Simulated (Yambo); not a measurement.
# TiSe2 (P-3m1) in Yambo: further runs, part 3 of 3

Yambo 5.3.0. Earlier steps stand in the parts before.

## Step 6: Optical spectrum by the Bethe-Salpeter equation, LDA

The COD entry that gives the cell may itself be a prediction, so a difference from it is no test against experiment.

File bse2.in:

```
optics
bse
bss
rim_cut
em1s
RandQpts= 1000000
RandGvec= 50 RL
Chimod= "HARTREE"
% BndsRnXs
 1 | 47 |
%
NGsBlkXs= 5 Ry
% LongDrXs
 1 | 0 | 0 |
%
BSKmod= "SEX"
BSEmod= "retarded"
BSSmod= "d"
% BSEQptR
 1 | 1 |
%
% BSEBands
 18 | 25 |
%
BSENGexx= 20 Ry
BSENGBlk= 5 Ry
% BEnRange
 0 | 20 | eV
%
% BDmRange
 0.1 | 0.1 | eV
%
BEnSteps= 200
% BLongDir
 1 | 0 | 0 |
%
BSEprop= "abs"
WRbsWF
```

File scf.in:

```
&CONTROL
  calculation = 'scf'
  prefix = 'pwscf'
  outdir = './tmp'
  pseudo_dir = './pseudo'
/
&SYSTEM
  ibrav = 0
  nat = 3
  ntyp = 2
  ecutwfc = 86
  nbnd = 31
  occupations = 'smearing'
  smearing = 'fd'
  degauss = 0.00367493
  force_symmorphic = .true.
/
&ELECTRONS
  conv_thr = 6d-10
  electron_maxstep = 120
  mixing_beta = 0.5
/
ATOMIC_SPECIES
Se    78.9710 Se.upf
Ti    47.8670 Ti.upf
CELL_PARAMETERS angstrom
   3.5360000000    0.0000000000    0.0000000000
  -1.7680000000    3.0622658278    0.0000000000
   0.0000000000    0.0000000000    6.0040000000
ATOMIC_POSITIONS crystal
Se     0.6666666667    0.3333333333    0.7448000000
Se     0.3333333333    0.6666666667    0.2552000000
Ti     0.0000000000    0.0000000000    0.0000000000
K_POINTS automatic
12 12 6 0 0 0
```

File nscf.in:

```
&CONTROL
  calculation = 'nscf'
  prefix = 'pwscf'
  outdir = './tmp'
  pseudo_dir = './pseudo'
/
&SYSTEM
  ibrav = 0
  nat = 3
  ntyp = 2
  ecutwfc = 86
  nbnd = 102
  occupations = 'smearing'
  smearing = 'fd'
  degauss = 0.00367493
  force_symmorphic = .true.
/
&ELECTRONS
  conv_thr = 1d-08
  diago_full_acc = .true.
  diago_thr_init = 1d-06
/
ATOMIC_SPECIES
Se    78.9710 Se.upf
Ti    47.8670 Ti.upf
CELL_PARAMETERS angstrom
   3.5360000000    0.0000000000    0.0000000000
  -1.7680000000    3.0622658278    0.0000000000
   0.0000000000    0.0000000000    6.0040000000
ATOMIC_POSITIONS crystal
Se     0.6666666667    0.3333333333    0.7448000000
Se     0.3333333333    0.6666666667    0.2552000000
Ti     0.0000000000    0.0000000000    0.0000000000
K_POINTS automatic
3 3 2 0 0 0
```

Potentials or basis: PseudoDojo 0.4.1 SR LDA standard.

Command:

```bash
OMP_NUM_THREADS=1 pw.x -in scf.in > scf.out
OMP_NUM_THREADS=1 pw.x -in nscf.in > nscf.out
cd tmp/pwscf.save; p2y; mv SAVE ../..; cd ../..
OMP_NUM_THREADS=1 yambo
mkdir -p bse2; ln -s $PWD/g0w00/ndb.RIM bse2/
OMP_NUM_THREADS=1 yambo -F bse2.in -J bse2 -C bse2_out
OMP_NUM_THREADS=1 ypp -J bse2 -C bse2_out -e s -b 1
```

Yambo's report:

```text
[... sections 02.01 to 02.04 as in the set-up run ...]

  [02.05] Energies & Occupations
  ==============================

  [X] === General ===
  [X] Electronic Temperature                        :  0.258606E-1   300.100    [eV K]
  [X] Bosonic    Temperature                        :  0.258606E-1   300.100    [eV K]
  [X] Finite Temperature mode                       : yes
  [X] El. density                                   :  0.67679E+24 [cm-3]
  [X] Fermi Level                                   :  9.878729 [eV]

  [X] === Gaps and Widths ===
  [X] Conduction Band Min                           :  9.878729 [eV]
  [X] Valence Band Max                              :  9.878729 [eV]
  [X] Filled Bands                                  :  19
  [X] Metallic Bands                                :  20  23
  [X] Empty Bands                                   :   24  102

  [X] === Metallic Characters ===
  [X] N of el / N of met el                         :  44.00000   4.61614
[... 218 lines left out ...]
    [K] Exchange                                     : yes [res]
    [K] Correlation                                  : yes [res]
    [K] Kernel`s coupling                            : no
    [K] Exchange                                     : no [cpl]
    [K] Correlation                                  : no [cpl]
    [K] W interaction is bare                        : no
    [K] ALDA kernel in R-space                       : no
    [K] RL vectors                                   :   677 [exchange]
    [K] RL vectors                                   :   99 [correlation]
    [K] E/h energy range                             : -1.000000 -1.000000 [eV]
    [K] Coupling range                               :  100.0000  100.0000 [o/o]
    [W] Interaction is diagonal                      : no
    [W] Matrix size                                  :   99
    [W] Bands                                        :    1   47
    [W] e/h energy range                             : -1.000000 -1.000000 [eV]
    [W] Poles                                        :  100.0000 [o/o]
    [W] RL vectors in the sum                        :   7235
    [W] [r,Vnl] included                             : yes
    [W] Field direction                              :  0.100000E-4   0.00000      0.00000
    [W] Coulomb Cutoff                               : none
    [W] Hxc Kernel                                   : HARTREE
    [RIM] RL components                              :   55 [col]
    [RIM] Random points                              :  1000000 [col]
    [SOC] Perturbative SOC                           : no
    [K] Kernel long-range exchange                   : BAR
    [BSS] Eigenstates included                       : yes
    [BSS] Field direction                            :  0.100000E-4   0.00000      0.00000
    [BSS] Eigenstates computed                       :  302
    [BSS] Number of BSE matrices                     :  1
```

o-bse2.eps_q1_diago_bse:

```text
# Absorption @ Q(1):   1.00000000      0.00000000      0.00000000    [q->0 direction]
#
[... 52 lines left out ...]
#
        0.000000           0.000000           32.66077           0.000000           31.55982
        0.100503           4.069276           31.40710           4.039580           30.29131
        0.201005           3.867186           27.50393           3.804756           26.32198
        0.301508           2.203702           28.13230           2.083955           26.85175
        0.402010           2.067059           29.81097           1.877752           28.38285
        0.502513           2.541478           31.92149           2.252847           30.27078
[... 192 lines left out ...]
        19.89950           0.001725           0.831079           0.001797           0.824157
        20.00000           0.001699           0.832800           0.001770           0.825949
#
```

o-bse2.exc_qpt1_E_sorted:

```text
# [K] Identifier                                  :   8034
# [K] Dimension                                   :  302
# [K] Bands                                       :  18  25
# [K] Exchange                                    : yes [res]
# [K] Correlation                                 : yes [res]
# [K] Kernel`s coupling                           : no
# [K] Exchange                                    : no [cpl]
# [K] Correlation                                 : no [cpl]
[... 29 lines left out ...]
#
    0.136478222        0.117664161E-7      1.00000000
    0.136492579        0.212243348E-1      2.00000000
    0.136492584        0.466955634E-1      3.00000000
    0.136499051        0.274592613E-7      4.00000000
    0.208941784        0.478964927E-5      5.00000000
    0.208941806        0.422015578E-4      6.00000000
[... 34 lines left out ...]
     1.37539595        0.132214410E-7      41.0000000
     1.49196576        0.120702638E-5      42.0000000
[... 262 further lines ...]
```

It took 4 min on 1 thread of Arm Neoverse V2, shared host; peak memory 0.3 GiB.

What came out:

```yaml
Band_gap_on_the_k_mesh_mean-field_level: none (metal or under the smearing width)
```

Dielectric function (along the field direction of the input):
```
energy (eV)  real part  imaginary part
       0.30      28.13            2.20
       0.90      52.74           15.58
       1.61     -30.27           14.25
       2.31       1.83           11.71
       3.02      -6.42            5.81
       3.62      -5.33            4.18
       4.32      -5.00            1.60
       5.03      -1.67            0.65
       5.73      -1.92            0.70
       6.33      -1.11            0.11
       7.04      -0.58            0.06
       7.74      -0.25            0.04
       8.44      -0.02            0.03
       9.05       0.12            0.02
       9.75       0.25            0.02
      10.45       0.36            0.01
      11.16       0.44            0.01
      11.76       0.50            0.01
      12.46       0.56            0.01
      13.17       0.61            0.01
      13.87       0.65            0.01
      14.47       0.68            0.00
      15.18       0.71            0.00
      15.88       0.73            0.00
      16.58       0.76            0.00
      17.19       0.77            0.00
      17.89       0.79            0.00
      18.59       0.81            0.00
      19.30       0.82            0.00
      20.00       0.83            0.00
```

Caveat: the k mesh is coarse (spacing up to 0.68 Å⁻¹), so the values aren't converged; the intraband (Drude) term of the metal is left out; the ground state has no gap, which makes the many-body step unreliable; the transitions start from uncorrected Kohn-Sham levels, so peaks lie too low; exciton energies and binding change strongly with the k mesh and aren't converged on this one; spectra need much finer meshes, so this one isn't converged.

## Step 7: Overview

```csv
task,level,potentials or basis,direction of the field or of q to 0,kernel,top of the energy range,energy points,correction of the levels,gap on the mesh (eV)
optical spectrum,PBE,PseudoDojo 0.4.1 SR PBE standard,x,Hartree (RPA with local fields),20 eV,200,none,none
optical spectrum by the Bethe-Salpeter equation,PBE,PseudoDojo 0.4.1 SR PBE standard,x,screened exchange,20 eV,200,none,-
G0W0 quasiparticle levels,LDA,PseudoDojo 0.4.1 SR LDA standard,x + y + z,-,-,-,-,none
optical spectrum,LDA,PseudoDojo 0.4.1 SR LDA standard,x,Hartree (RPA with local fields),20 eV,200,none,none
optical spectrum by the Bethe-Salpeter equation,LDA,PseudoDojo 0.4.1 SR LDA standard,x,screened exchange,20 eV,200,none,-
```

Alike in all rows: no spin polarisation; cell as given; k mesh 3 × 3 × 2; cutoff (eV) 1170; smearing fermi-dirac 0.05 eV; the mesh is coarse, so values aren't converged.

Caveats: all runs use coarse meshes; the ground state has no gap, which makes the many-body step unreliable; the intraband (Drude) term of the metal is left out (some runs); spectra need much finer meshes, so this one isn't converged (some runs); these spectra lack excitons (some runs); the transitions start from uncorrected Kohn-Sham levels, so peaks lie too low (some runs); exciton energies and binding change strongly with the k mesh and aren't converged on this one (some runs).

Absolute energies hang on the potentials; compare differences alone.
